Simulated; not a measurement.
**NbRh: strain energy, fitted**

NbRh, P4/mmm, a = 2.863 Å, c = 3.874 Å. The structure is a COD entry; whether it is the stable form wasn't checked. The program: PBE, PAW, 420 eV, Γ-centred 14×14×12 mesh on 2 atoms, Gaussian smearing 0.10 eV; no spin polarisation. Series: shear of c along a, cell held, atoms fixed by symmetry; x is the strain in per cent (engineering shear). y is the free energy over the unstrained cell, V0 = 15.876 Å³/atom. Symmetry makes y even in x.

| x (%) | y (meV/atom) |
| --- | --- |
| 0.0 | 0.00 |
| 1.5 | 1.08 |
| 3.0 | 4.35 |
| 4.5 | 9.89 |
| 6.0 | 17.74 |
| 9.0 | ? |

Task: Fit y = c2 x² + c4 x⁴ to the other rows, turn c2 into a modulus, and predict the missing energy.

Result: Least squares on the rows shown. y = 0.48167 x² + 0.00031032 x⁴. In eV per unit strain² c2 is 4.817; this is the shear stiffness (E = ½ C V0 γ²): 2 × 4.817 × 160.2 / (15.876) = 97 GPa. At x = 9.0 the fit asked for gives 41.05 meV/atom. The run gave 40.47 meV/atom, so the fit is 0.58 meV/atom too high, 1.4 % of the span of the series, against an rms of 0.007 meV/atom on the fitted rows. The row lies outside the fitted range. With a term in x⁶ added, a fit to the same known rows predicts 39.56 meV/atom, which misses by about as much or more on the other side: the known rows don't fix the higher terms.

Timing: 6 of the runs behind this (PBE single point; inputs of 2 atoms) took 5.1 to 5.2 s of wall time each (median 5.1 s), on one thread (processor not recorded). The program was a development build.
